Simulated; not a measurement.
# CrAgS2 (R3m): a series of runs

The runs below take CrAgS2 through band structure, single point, equation of state, with PBEsol+U, BLYP, PBE.

Everything below comes from runs of the program. Logs are shortened: lines on timing, memory, paths and dates and some standing lists are left out, and cuts for length are marked.

## Step 1: The crystal as given

It takes space group R3m (No. 160, trigonal). Conventional cell: a = 3.497 Å, b = 3.497 Å, c = 20.481 Å, α = 90.00°, β = 90.00°, γ = 120.00°. Around Ag (site symmetry 3m) lie 4 S at 2.36 to 2.71 Å. Around Cr (site symmetry 3m) lie 6 S at 2.39 to 2.45 Å. S (site symmetry 3m) is surrounded by 3 Cr at 2.45 Å and 3 Ag at 2.71 Å. S (site symmetry 3m) has 1 Ag at 2.36 Å and 3 Cr at 2.39 Å as nearest neighbours.

## Step 2: Band structure, PBEsol+U, collinear spin, ferromagnetic start

input.yaml reads:

```yaml
crystal:
  lattice:
    - [1.7487, 1.0096124157, 6.827]
    - [-1.7487, 1.0096124157, 6.827]
    - [0.0, -2.0192248315, 6.827]
  atoms:
    - { symbol: Ag, position: [0.844, 0.844, 0.844] }
    - { symbol: Cr, position: [0.0, 0.0, 0.0], spin: 3.0 }
    - { symbol: S, position: [0.2659, 0.2659, 0.2659] }
    - { symbol: S, position: [0.7287, 0.7287, 0.7287] }
hamiltonian:
  xc: pbesol
  pseudopotentials: { kind: paw }
  hubbard:
    sites:
      - { species: Ag, l: d, u_eff: 6.2 }
      - { species: Cr, l: d, u_eff: 6.2 }
magnetization:
  spin_polarized: true
kpoints:
  mp_grid: { grid: [9, 9, 9] }
  band_path:
    path:
      - [[0.0, 0.0, 0.0], [0.5, 0.0, 0.0], [0.5, 0.1812466927, -0.1812466927]]
      - [[0.8187533073, 0.5, 0.1812466927], [0.5, 0.5, 0.5], [0.0, 0.0, 0.0], [0.3406233464, 0.0, -0.3406233464]]
      - [[0.6593766536, 0.3406233464, 0.0], [0.5, 0.5, 0.0], [0.6593766536, 0.6593766536, 0.1812466927], [0.5, 0.5, 0.5]]
      - [[0.5, 0.0, 0.0], [0.8187533073, 0.3406233464, 0.3406233464]]
    npoints: 14
scf:
  occupations: { method: fermi_dirac, width: 0.05 }
  n_extra_bands: 10
output:
  forces: true
  stress: true
  eigenvalues: true
  fatbands: false
```

Potentials or basis: built-in PAW.

The run is started by

```
dft run input.yaml --threads 2 --pin off --max-ram 5120MiB --backend cpu --events-out ev --progress --plain --runs-dir out
```

The log of the run:

```text
Warning: RAYON_NUM_THREADS=2 ignored (pool sized by the plan → 2); use --threads N
basis.fft_grid_basis auto: the FFT boxes are laid along the combinations [[1, 0, -1], [0, 1, -1], [0, 0, 1]] of the cell's own vectors, 3.497, 3.497 and 7.119 Å long. The dense box has 24×24×48 points. Along the cell's own vectors, as sized, it would have 48×48×48, 4.00 times as many. Of the 6 symmetry operations that the crystal satisfies within crystal.symmetry.tolerance (time reversal apart; of a slab, those that keep its plane) the dense box along the cell's own vectors carries 6, and the one as laid loses 4 of those. basis.fft_grid_basis: typed keeps the cell's own vectors: state it where this run's energies or levels are differenced outside the engine with another run's, or held beside a run that keeps those vectors.
Ag: projections on atomic orbitals take those of the free atom [Ar 3d10] 4s2 4p6 4d10 5s1, of charge +0.00 (hamiltonian.pseudopotentials.projection_atoms); the dataset's partial waves leave at most 1.2e-5 of an orbital's norm unspanned inside its sphere
Cr: projections on atomic orbitals take those of the free atom [Ne] 3s2 3p6 3d5 4s1, of charge +0.00 (hamiltonian.pseudopotentials.projection_atoms); the dataset's partial waves leave at most 7.0e-7 of an orbital's norm unspanned inside its sphere
S: projections on atomic orbitals take those of the free atom [Ne] 3s2 3p4, of charge +0.00 (hamiltonian.pseudopotentials.projection_atoms); the dataset's partial waves leave at most 1.6e-7 of an orbital's norm unspanned inside its sphere
scf.n_extra_bands = 10 over 23 filled bands (N_el = 45.0): the run solves 33 bands
Engine: dft, aarch64-unknown-linux-gnu
Pseudopotentials: kind: paw
Pseudopotential: Ag, paw, valence charge 19, recommended cutoff 420 eV (normal), Ag.paw
Pseudopotential: Cr, paw, valence charge 14, recommended cutoff 420 eV (normal), Cr.paw
Pseudopotential: S, paw, valence charge 6, recommended cutoff 420 eV (normal), S.paw
Functional definition: PBEsol
  exchange = pbesol_x
  correlation = pbesol_c
Crystal: 4 atoms, lattice volume = 72.319 Å³
Basis set: ecut = 420 eV, 1415 PW (Γ), FFT grids on a1−a3, a2−a3, a3, exchange–correlation on 48×48×96 points (8 copies of the dense FFT grid, shifted against one another)
Bands: 33, of which v1, the nominal top of the filled ones, is band 23 counted from 1 (22 counted from 0)
Symmetry: 6 space group operations
Space group: R3m (ITA 160), of the structure as read, at distance tolerance 4.2e-5 Å
Magnetic group: BNS 160.65 (UNI 1295), of the structure as read, at distance tolerance 4.2e-5 Å
k-points: 85 of 729 (time reversal used)
Non-local potential: Ag, projectors of the file, l = 0: 3, l = 1: 2, l = 2: 2, l = 3: 1
Non-local potential: Cr, projectors of the file, l = 0: 3, l = 1: 2, l = 2: 3, l = 3: 1
Non-local potential: S, projectors of the file, l = 0: 2, l = 1: 2, l = 2: 2
PAW form: soft (Blöchl's): semilocal exchange-correlation on the pseudo side does not see the compensation charge
PAW frozen core: Ag, regenerated for the run's functional, and the local potential with it (the file was generated under x = pbe(κ = 0.804, μ = 0.2195149727645171), c = pbe(β = 0.06672455060314922))
PAW frozen core: Cr, regenerated for the run's functional, and the local potential with it (the file was generated under x = pbe(κ = 0.804, μ = 0.2195149727645171), c = pbe(β = 0.06672455060314922))
PAW frozen core: S, regenerated for the run's functional, and the local potential with it (the file was generated under x = pbe(κ = 0.804, μ = 0.2195149727645171), c = pbe(β = 0.06672455060314922))
PAW one-centre angular grid: Ag, 590 points (default); XC on 64 Gauss nodes
PAW one-centre angular grid: Cr, 590 points (default); XC on 64 Gauss nodes
PAW one-centre angular grid: S, 110 points (default); XC on 64 Gauss nodes
Initial density: superposition of atomic densities (chi_scale 0.1, normalization cell, long waves kept (reshape's long-wave potential 0.20 eV rms))
Starting moments: Σ|m| = 3 μB on 1 of 4 sites
Initial wavefunctions: pseudopotential atomic-orbital guess
Functional: x = pbesol(κ = 0.804, μ = 0.12345679012345678), c = pbesol(β = 0.046)
SCF iter   1: F=—  HF=-12639.012113 eV  |F-HF|=—  |Δ(HF+E_count)|=         —  Δρ=3.79e-2 (↑3.79e-2 ↓2.81e-2)  dr2=5.46e0  dr2_m=4.04e-1  M=3.009 μB ∫|m|=4.334 μB  β_m=1.00  ethr=3.10e-3  ⟨swp⟩=5.4  Hψ=22470  notcnv=0  defer=10
preconditioner: auto → Kerker (q_TF=auto, 2.521 Å⁻¹)  [metal: Δε(μ)=0.035 eV  Ē_g=10.967 eV  σ=0.050 eV  W_gap=0.17  n_scr=22 (ndim 8)  ℏωp=23.5 eV  f_vac=0.000  D(μ)=0.19/eV (n_scr^D=0)]
spin=Collinear: Kerker preconditioning applied to the charge; magnetization (m = ρ↑ − ρ↓) channel mixes plain (no charge-response kernel on spin).
SCF iter   2: F=—  HF=-12639.214645 eV  |F-HF|=—  |Δ(HF+E_count)|=   2.03e-1  Δρ=1.56e-2 (↑1.56e-2 ↓1.50e-2)  dr2=2.86e0  dr2_m=1.03e-2  M=3.000 μB ∫|m|=4.470 μB  β_m=1.00  ethr=3.10e-3  ⟨swp⟩=2.0  Hψ=8093  notcnv=0  defer=636
preconditioner: auto → Resta (q_TF=auto, 2.521 Å⁻¹)  ε∞=5.3  [insulator: Δε(μ)=0.213 eV  Ē_g=11.309 eV  σ=0.050 eV  W_gap=0.79  n_scr=22 (ndim 8)  ℏωp=23.5 eV  f_vac=0.000  D(μ)=0.06/eV (n_scr^D=0)  ε∞_Penn≈5.3]
spin=Collinear: Resta preconditioning applied to the charge; magnetization (m = ρ↑ − ρ↓) channel mixes plain (no charge-response kernel on spin).
SCF iter   3: F=—  HF=-12639.034405 eV  |F-HF|=—  |Δ(HF+E_count)|=   1.80e-1  Δρ=8.82e-3 (↑8.82e-3 ↓6.52e-3)  dr2=6.04e-1  dr2_m=3.43e-3  M=3.000 μB ∫|m|=4.457 μB  β_m=0.30  ethr=3.10e-3  ⟨swp⟩=2.1  Hψ=6840  notcnv=0  defer=636
[... 14 lines left out ...]
spin-set hold released at iteration 16 (site moments' squared step at or under half its running peak, from the soft ceiling on): the magnetisation degrees of freedom join the quasi-Newton model from the next iteration; the mixer history was flushed
SCF iter  17: F=—  HF=-12639.236494 eV  |F-HF|=—  |Δ(HF+E_count)|=   2.45e-3  Δρ=5.99e-4 (↑5.99e-4 ↓4.66e-4)  dr2=5.91e-4  dr2_m=8.30e-5  M=3.000 μB ∫|m|=4.246 μB  β_m=0.32  ethr=1.29e-6  ⟨swp⟩=2.0  Hψ=9575  notcnv=0  defer=650
SCF iter  18: F=—  HF=-12639.236561 eV  |F-HF|=—  |Δ(HF+E_count)|=   6.69e-5  Δρ=4.62e-4 (↑4.62e-4 ↓2.70e-4)  dr2=7.91e-5  dr2_m=5.53e-5  M=3.000 μB ∫|m|=4.246 μB  β_m=0.64  ethr=1.29e-6  ⟨swp⟩=1.1  Hψ=5407  notcnv=0  defer=651
SCF iter  19: F=—  HF=-12639.236763 eV  |F-HF|=—  |Δ(HF+E_count)|=   2.02e-4  Δρ=1.10e-4 (↑9.66e-5 ↓1.10e-4)  dr2=1.82e-5  dr2_m=2.62e-6  M=3.000 μB ∫|m|=4.241 μB  β_m=0.82  ethr=1.76e-7  ⟨swp⟩=2.0  Hψ=8683  notcnv=0  defer=651
SCF iter  20: F=—  HF=-12639.236785 eV  |F-HF|=—  |Δ(HF+E_count)|=   2.22e-5  Δρ=1.28e-4 (↑1.28e-4 ↓2.30e-5)  dr2=1.09e-5  dr2_m=3.42e-6  M=3.000 μB ∫|m|=4.236 μB  β_m=0.91  ethr=4.04e-8  ⟨swp⟩=2.1  Hψ=8126  notcnv=0  defer=651
SCF iter  21: F=—  HF=-12639.236788 eV  |F-HF|=—  |Δ(HF+E_count)|=   3.29e-6  Δρ=9.37e-5 (↑9.37e-5 ↓1.72e-5)  dr2=8.97e-6  dr2_m=1.24e-6  M=3.000 μB ∫|m|=4.234 μB  β_m=0.86  ethr=2.42e-8  ⟨swp⟩=2.3  Hψ=7304  notcnv=0  defer=651
SCF iter  22: F=—  HF=-12639.236788 eV  |F-HF|=—  |Δ(HF+E_count)|=   8.23e-7  Δρ=1.97e-5 (↑1.97e-5 ↓3.61e-6)  dr2=4.53e-7  dr2_m=5.47e-8  M=3.000 μB ∫|m|=4.233 μB  β_m=0.83  ethr=1.99e-8  ⟨swp⟩=2.5  Hψ=7480  notcnv=0  defer=651
SCF iter  23: F=-12639.236788 eV  HF=-12639.236788 eV  |F-HF|=3.60e-10  |Δ(HF+E_count)|=   3.67e-8  Δρ=1.08e-6 (↑1.08e-6 ↓7.68e-7)  dr2=1.03e-9  dr2_m=3.70e-10  M=3.000 μB ∫|m|=4.233 μB  ethr=2.22e-10  ⟨swp⟩=8.8  Hψ=26272  notcnv=0
SCF 1 converged in 23 iterations: F = -12639.236788 eV  dr2 = 1.03e-9
NSCF: frozen V_eff on 130 k-points
SCF converged after 23 iterations
Magnetization: 3.0000 μB (24.0000 up, 21.0000 down)
Absolute magnetization: 4.2329 μB (∫|ρ↑−ρ↓|, with the PAW one-centre terms)
Spin contamination: 0.3402 ħ² per cell (⟨S²⟩ above its minimum at these occupations)
Per-site moments (μB) at R_I (Å): [(-0.02154512814861885, 0.97410196125), (3.14491467321305, 0.9840914481897016), (-0.20594493462735172, 1.0091264239163968), (-0.24938261123584665, 0.97410196125)]
Free energy (F): -12639.236788 eV
Harris-Foulkes:  -12639.236788 eV  (|F-HF|=3.60e-10)
Internal energy: -12639.236558 eV  (E = F + TS)
E sigma→0 (E₀):  -12639.236673 eV
Entropy (-TS):   -0.000230 eV (-0.057 meV/atom)
Fermi energy:    10.154828 eV
--- Per-component energies (eV) ---
  E_band       = -614.080977
  E_kinetic    = 1085.367064
  E_local      = -5033.890568  (includes V_loc(G=0)·N_el)
  E_nonlocal   = 226.287331
  E_hartree    = 2199.046946
  E_xc         = -513.061062
  E_vxc        = -584.656553  (∫ρ·V_xc dr)
  E_hubbard    = 3.258554  (on-site DFT+U / exact-exchange correction)
  E_vhub       = -38.661217  (the Hubbard potential's part of the band-sum identity)
  E_paw        = -6175.214064  (= ΣΔE_a)
  E_vpaw       = -666.623509  (= ΣTr[D̂ρ^β])
  E_aug_tail   = 0.000665  (compensation charges beyond the density's cutoff)
  E_ewald      = -4431.638060
  E_core_change = 0.606637  (= ΣΔE_core)
  E_smearing   = -0.000230  (= −TS)
  E_closure    = 0.000000  (closes the sum)
  Σ components = -12639.236788   (vs F -12639.236788, Δ=0.00e0)
--- Forces (eV/Å), atoms counted from 1 ---
  atom   1  Ag    -0.00000000    -0.00000000     0.55044165
  atom   2  Cr     0.00000000     0.00000000    -0.19120729
  atom   3  S      0.00000000     0.00000000    -0.18878249
  atom   4  S      0.00000000     0.00000000    -0.17046201
  max |Σ_I F_I| component: 1.02e-5 eV/Å
--- Stress (GPa, compression-positive) ---
        3.492663       0.000000       0.000000
        0.000000       3.492663       0.000000
        0.000000       0.000000       2.672868
  P = ⅓ Tr σ = 3.2194 GPa (32.194 kbar)
--- Band table (eV; the first three rows and the last of 170) ---
  k-point 0 ↑: bands = ["-80.4366", "-62.7122", "-44.0097", "-43.9696", "-43.9696", "-34.1913", "-34.1615", "-34.1615", "-3.9291", "-2.4027", "2.6473", "3.5738", "3.7010", "3.7010", "3.9434", "3.9434", "4.9097", "4.9097", "6.5788", "6.7237", "6.7237", "8.7573", "9.9972", "9.9972", "12.0274", "12.0274", "12.1439", "15.6264", "17.7661", "18.1931", "18.1931", "20.0242", "20.1590"]
  k-point 1 ↑: bands = ["-80.4364", "-62.7114", "-44.0096", "-43.9709", "-43.9699", "-34.1909", "-34.1649", "-34.1624", "-3.7965", "-2.3793", "2.7424", "3.5832", "3.7538", "3.7637", "3.8863", "3.9354", "4.7523", "5.0177", "6.5370", "6.6300", "6.6374", "8.9867", "9.3574", "9.9136", "11.3929", "11.9145", "12.7149", "16.2592", "17.7458", "18.1892", "18.6282", "18.9020", "20.1873"]
  k-point 2 ↑: bands = ["-80.4360", "-62.7102", "-44.0093", "-43.9743", "-43.9708", "-34.1897", "-34.1734", "-34.1644", "-3.4322", "-2.3122", "2.9513", "3.4628", "3.6124", "3.7911", "4.0256", "4.1741", "4.4892", "5.2964", "6.2303", "6.4636", "6.6037", "8.3095", "9.2764", "9.5881", "10.6312", "11.7449", "13.5175", "16.3347", "17.2100", "18.2319", "18.8406", "19.5438", "19.8881"]
  k-point 84 ↓: bands = ["-80.4534", "-59.2664", "-44.0286", "-43.9888", "-43.9879", "-30.8189", "-30.7559", "-30.7529", "-3.7388", "-2.8335", "3.0601", "3.6389", "3.7076", "3.8388", "3.8955", "5.9973", "6.2251", "8.1427", "8.2062", "8.8574", "9.2962", "13.3502", "13.9397", "14.2092", "14.7415", "15.0302", "15.3349", "16.1822", "17.1634", "18.5259", "19.2205", "19.6166", "20.6412"]
Occupation matrices written to <dir>
```

Run time: 57 s. Hardware: 2 threads of Arm Neoverse V1, shared host; peak memory 0.69 GiB.

Results:

```yaml
Free_energy: -12639.2368 eV
Pressure: 3.2 GPa
Largest_force: 0.550 eV/Å
Band_gap_on_the_k_mesh: 0.34 eV, indirect (least direct gap 0.92 eV)
Band_gap_along_the_path: 0.34 eV, indirect (least direct gap 1.03 eV)
Net_moment: 3.00 μB per cell
Absolute_moment: 4.23 μB per cell
Site_moments: Ag -0.02; Cr +3.14; S -0.21, -0.25 μB
```

Forces in eV/Å, atoms in the order of the input:
```
Ag   0.000  0.000  0.550
Cr   0.000  0.000 -0.191
S    0.000  0.000 -0.189
S    0.000  0.000 -0.170
```

Stress tensor (GPa, compression positive):
```
3.49 0.00 0.00
0.00 3.49 0.00
0.00 0.00 2.67
```

Levels at the corners of the path, in eV from the valence-band top:
Spin up:
```
point  band 21  band 22  band 23  band 24  band 25  band 26  band 27  band 28
    Γ    -3.27    -1.24     0.00     0.00     2.03     2.03     2.15     5.63
    L    -3.01    -2.54    -2.25    -1.56     1.07     1.62     4.19     5.30
   B1    -3.02    -2.81    -2.00    -1.91     0.87     1.36     4.16     4.70
    B    -3.02    -2.81    -2.00    -1.91     0.87     1.36     4.16     4.70
    Z    -3.17    -2.06    -0.27    -0.27     2.23     2.23     3.99     5.09
    Γ    -3.27    -1.24     0.00     0.00     2.03     2.03     2.15     5.63
    X    -2.94    -2.84    -2.00    -1.93     0.84     1.35     4.15     5.11
    Q    -2.94    -2.84    -2.00    -1.93     0.84     1.35     4.15     5.11
    F    -3.06    -2.33    -1.99    -1.93     1.73     2.10     2.83     3.58
   P1    -3.05    -2.40    -1.93    -1.88     1.42     1.99     3.05     4.06
    Z    -3.17    -2.06    -0.27    -0.27     2.23     2.23     3.99     5.09
    L    -3.01    -2.54    -2.25    -1.56     1.07     1.62     4.19     5.30
    P    -3.05    -2.40    -1.93    -1.88     1.42     1.99     3.05     4.06
```
Spin down:
| point | band 17 | band 18 | band 19 | band 20 | band 21 | band 22 | band 23 | band 24 | band 25 | band 26 |
| --- | --- | --- | --- | --- | --- | --- | --- | --- | --- | --- |
| Γ | -1.97 | -1.97 | -1.45 | -0.23 | -0.23 | 1.94 | 4.00 | 4.00 | 4.37 | 4.95 |
| L | -4.06 | -2.65 | -2.30 | -2.04 | -1.63 | 3.32 | 4.11 | 4.24 | 4.38 | 5.30 |
| B1 | -3.96 | -3.39 | -2.93 | -2.00 | -1.74 | 3.40 | 3.86 | 4.38 | 4.62 | 5.14 |
| B | -3.96 | -3.39 | -2.93 | -2.00 | -1.74 | 3.40 | 3.86 | 4.38 | 4.62 | 5.14 |
| Z | -3.81 | -1.78 | -1.78 | -0.51 | -0.51 | 3.59 | 3.99 | 3.99 | 4.89 | 5.14 |
| Γ | -1.97 | -1.97 | -1.45 | -0.23 | -0.23 | 1.94 | 4.00 | 4.00 | 4.37 | 4.95 |
| X | -3.97 | -3.35 | -2.98 | -2.00 | -1.77 | 3.38 | 3.89 | 4.37 | 4.82 | 5.05 |
| Q | -3.97 | -3.35 | -2.98 | -2.00 | -1.77 | 3.38 | 3.89 | 4.37 | 4.82 | 5.05 |
| F | -4.02 | -2.32 | -2.10 | -1.80 | -1.59 | 2.30 | 3.54 | 4.18 | 4.65 | 5.03 |
| P1 | -4.10 | -2.31 | -2.06 | -1.96 | -1.62 | 2.48 | 3.70 | 4.16 | 4.59 | 5.12 |
| Z | -3.81 | -1.78 | -1.78 | -0.51 | -0.51 | 3.59 | 3.99 | 3.99 | 4.89 | 5.14 |
| L | -4.06 | -2.65 | -2.30 | -2.04 | -1.63 | 3.32 | 4.11 | 4.24 | 4.38 | 5.30 |
| P | -4.10 | -2.31 | -2.06 | -1.96 | -1.62 | 2.48 | 3.70 | 4.16 | 4.59 | 5.12 |

Eigenvalues of the final occupation matrices:
| site | spin | trace | eigenvalues |
| --- | --- | --- | --- |
| site 1 | 1 | 4.95 | 0.98 0.99 0.99 1.00 1.00 |
| site 1 | 2 | 4.96 | 0.98 0.99 0.99 1.00 1.00 |
| site 2 | 1 | 4.13 | 0.58 0.58 0.99 0.99 0.99 |
| site 2 | 2 | 0.53 | 0.04 0.05 0.05 0.20 0.20 |

Caveat: the magnetic or orbital state may not be the lowest; a cell with one magnetic atom can't hold antiferromagnetic order, which such compounds often take; the PAW data sets come from PBE, with cores solved anew for the run's functional, which leaves a small shift of forces and pressure. The state reached can hang on the start; a lower one may exist.

## Step 3: Single point, BLYP, collinear spin, ferromagnetic start, 16.99 Å³/atom (volume scaled by 0.94)

input.yaml reads:

```yaml
crystal:
  lattice:
    - [1.7130022283, 0.9890022976, 6.6876343642]
    - [-1.7130022283, 0.9890022976, 6.6876343642]
    - [0.0, -1.9780045953, 6.6876343642]
  atoms:
    - { symbol: Ag, position: [0.844, 0.844, 0.844] }
    - { symbol: Cr, position: [0.0, 0.0, 0.0], spin: 3.0 }
    - { symbol: S, position: [0.2659, 0.2659, 0.2659] }
    - { symbol: S, position: [0.7287, 0.7287, 0.7287] }
hamiltonian:
  xc: blyp
  pseudopotentials: { kind: paw }
magnetization:
  spin_polarized: true
kpoints:
  mp_grid: { grid: [9, 9, 9] }
scf:
  occupations: { method: fermi_dirac, width: 0.05 }
output:
  forces: true
  stress: true
  eigenvalues: true
```

Potentials or basis: built-in PAW.

The run is started by

```
dft run input.yaml --threads 2 --pin off --max-ram 5120MiB --backend cpu --events-out ev --progress --plain --runs-dir out
```

Wall time 21 s (2 threads of Arm Neoverse V1, shared host); peak memory 0.53 GiB.

Results (log left out):

* Free energy: -12805.2686 eV
* Pressure: 14.1 GPa
* Largest force: 0.451 eV/Å
* Band gap on the k mesh: 0.47 eV, indirect (least direct gap 0.75 eV)
* Net moment: 3.00 μB per cell
* Absolute moment: 3.13 μB per cell
* Site moments: Ag +0.02; Cr +2.56; S +0.02, -0.02 μB

Caveat: odd divisions of the mesh miss points on the zone boundary, where band edges often lie, so the gap on the mesh can be too wide; a cell with one magnetic atom can't hold antiferromagnetic order, which such compounds often take; the PAW data sets come from PBE, with cores solved anew for the run's functional, which leaves a small shift of forces and pressure.

## Step 4: Single point, BLYP, collinear spin, ferromagnetic start, 17.36 Å³/atom (volume scaled by 0.96)

input.yaml: that of step 3 with these lines changed.

```diff
@@ -2,5 +2,5 @@
   lattice:
-    - [1.7130022283, 0.9890022976, 6.6876343642]
-    - [-1.7130022283, 0.9890022976, 6.6876343642]
-    - [0.0, -1.9780045953, 6.6876343642]
+    - [1.7250660218, 0.995967332, 6.7347319326]
+    - [-1.7250660218, 0.995967332, 6.7347319326]
+    - [0.0, -1.9919346641, 6.7347319326]
   atoms:
```

The run is started by

```
dft run input.yaml --threads 2 --pin off --max-ram 5120MiB --backend cpu --events-out ev --progress --plain --runs-dir out
```

Wall time 21 s (2 threads of Arm Neoverse V1, shared host); peak memory 0.53 GiB.

The run converged. Its results:

| Item | Value |
| --- | --- |
| Free energy | -12805.3837 eV |
| Pressure | 11.4 GPa |
| Largest force | 0.412 eV/Å |
| Band gap on the k mesh | 0.55 eV, indirect (least direct gap 0.84 eV) |
| Net moment | 3.00 μB per cell |
| Absolute moment | 3.15 μB per cell |
| Site moments | Ag +0.02; Cr +2.59; S +0.01, -0.02 μB |

Caveat: odd divisions of the mesh miss points on the zone boundary, where band edges often lie, so the gap on the mesh can be too wide; a cell with one magnetic atom can't hold antiferromagnetic order, which such compounds often take; the PAW data sets come from PBE, with cores solved anew for the run's functional, which leaves a small shift of forces and pressure.

## Step 5: Single point, BLYP, collinear spin, ferromagnetic start, 17.72 Å³/atom (volume scaled by 0.98)

input.yaml: that of step 4 with these lines changed.

```diff
@@ -2,5 +2,5 @@
   lattice:
-    - [1.7250660218, 0.995967332, 6.7347319326]
-    - [-1.7250660218, 0.995967332, 6.7347319326]
-    - [0.0, -1.9919346641, 6.7347319326]
+    - [1.7369634048, 1.0028362893, 6.7811798275]
+    - [-1.7369634048, 1.0028362893, 6.7811798275]
+    - [0.0, -2.0056725787, 6.7811798275]
   atoms:
```

The run is started by

```
dft run input.yaml --threads 2 --pin off --max-ram 5120MiB --backend cpu --events-out ev --progress --plain --runs-dir out
```

It took 22 s on 2 threads of Arm Neoverse V1, shared host; peak memory 0.54 GiB.

Results (log left out):

```
Free energy            : -12805.4757 eV
Pressure               : 9.0 GPa
Largest force          : 0.431 eV/Å
Band gap on the k mesh : 0.63 eV, indirect (least direct gap 0.92 eV)
Net moment             : 3.00 μB per cell
Absolute moment        : 3.16 μB per cell
Site moments           : Ag +0.01; Cr +2.62; S +0.00, -0.03 μB
```

Caveat: odd divisions of the mesh miss points on the zone boundary, where band edges often lie, so the gap on the mesh can be too wide; a cell with one magnetic atom can't hold antiferromagnetic order, which such compounds often take; the PAW data sets come from PBE, with cores solved anew for the run's functional, which leaves a small shift of forces and pressure.

[end of part 1 of 2]
